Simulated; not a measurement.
Ge:

```
Ge
1.0
     4.05040    0.00000    0.00000
    -2.02520    3.50775    0.00000
     0.00000    0.00000   10.99336
Ge
4
Direct
  0.66667 0.33333 0.41485
  0.33333 0.66667 0.91485
  0.00000 0.00000 0.47745
  0.00000 0.00000 0.97745
```

This isn't the form of Ge at room conditions, which is diamond.

* Program: an electronic-structure code
* Task: relaxation of cell and atoms
* Functional: PBE0
* Potentials or basis: built-in PAW
* Cutoff: 420 eV (not typed: the program's choice for these potentials)
* k mesh: 4 × 4 × 2
* Occupations: fermi-dirac, width 0.05 eV
* Spin: no spin polarisation

At the start: volume 39.05 Å³/atom.

Q: Where does the relaxation end?

A: It ends after 13 steps and the volume is 27.11 Å³/atom (-30.6 %); space group P6_3mc (No. 186, to 0.05 Å).

The path:
```
step  energy change (eV)  largest force (eV/Å)  volume (Å³)
   1              0.0000                0.2123       156.19
   2             -0.0349                0.1182       151.37
   3             -0.0405                0.0441       149.44
   4             -0.0425                0.0230       148.19
   5             -0.0560                0.0266       140.49
   6             -0.0738                0.0096       133.05
   7             -0.0946                0.0233       125.71
   8             -0.1134                0.0649       118.35
   9             -0.1247                0.0927       111.44
  10             -0.1275                0.0141       110.98
  11             -0.1284                0.0003       109.73
  12             -0.1288                0.0050       108.45
  13             -0.1236                0.0049       108.45
```

Final structure:
```
Ge
1.0
     3.99973    0.00000    0.00000
    -1.99986    3.46387    0.00000
     0.00000    0.00000    7.82761
Ge
4
Direct
  0.66667 0.33333 0.40156
  0.33333 0.66667 0.90156
  0.00000 0.00000 0.49074
  0.00000 0.00000 0.99074
```

Caveat: the k mesh is coarse (spacing up to 0.45 Å⁻¹), so the values aren't converged, least of all with exact exchange; the volume moved by over 15 %; the plane-wave basis is chosen anew once the cell has moved, so the energies of steps on either side of that aren't comparable; the PAW data sets come from PBE, with cores solved anew for the run's functional, which leaves a small shift of forces and pressure.

Run time: the PBE0 cell relaxation behind this (4 atoms in its input) took 2 min of wall time on one NVIDIA H100 GPU, with 2 threads of AMD EPYC 7R13 (Zen 3). The host was shared, so the time is rough. The program was a development build.
